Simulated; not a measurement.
Input of a run:

input.yaml

```yaml
crystal:
  lattice:
    - [3.425, 0.0, 0.0]
    - [-1.7125, 2.966137008, 0.0]
    - [0.0, 0.0, 5.34]
  atoms:
    - { symbol: Ni, position: [0.0, 0.0, 0.5], spin: 1.0 }
    - { symbol: Ni, position: [0.0, 0.0, 0.0], spin: 1.0 }
    - { symbol: S, position: [0.6666666667, 0.3333333333, 0.75] }
    - { symbol: S, position: [0.3333333333, 0.6666666667, 0.25] }
hamiltonian:
  xc: pbesol
  pseudopotentials: { kind: paw }
magnetization:
  spin_polarized: true
kpoints:
  mp_grid: { grid: [7, 7, 4] }
scf:
  occupations: { method: fermi_dirac, width: 0.05 }
output:
  forces: true
  stress: true
elastic:
  mode: relaxed_ion
  stencil: two_point
```

Potentials or basis: built-in PAW.

The run is started by

```sh
$ dft run input.yaml --threads 2 --pin off --max-ram 5632MiB --backend cpu --events-out ev --progress --plain --runs-dir out
```

Q: Predict the Voigt bulk modulus.

A: 117 GPa.

Q: Predict the band gap on the k mesh.

A: None (metal or under the smearing width).

Q: What does it give for the net moment?

A: 0.00 μB per cell.

Q: Estimate the pressure.

A: -8.6 GPa.

Elastic tensor in Voigt notation (GPa, in the Cartesian axes of the cell as first typed):
```
155 119  86   0   0   0
119 155  86   0   0   0
 81  81 171   0   0   0
  0   0   0   0   0   0
  0   0   0   0   0   0
  0   0   0   0   0  18
```

Caveat: the cell is more than 3 GPa from zero pressure, which shifts response properties; the elastic tensor has a negative eigenvalue, so either the cell is unstable as it stands or the mesh is too thin; the PAW data sets come from PBE, with cores solved anew for the run's functional, which leaves a small shift of forces and pressure. With open d or f shells a metallic result of PBEsol can be an artefact of self-interaction; +U or a hybrid may open a gap.

Timing: the PBEsol elastic-constant run behind this (4 atoms in its input) took 72 s on 2 threads of Intel Xeon at 2.5 GHz (Skylake/Cascade Lake), with a peak memory of 0.5 GiB. The host was shared with other jobs. The program was a development build.
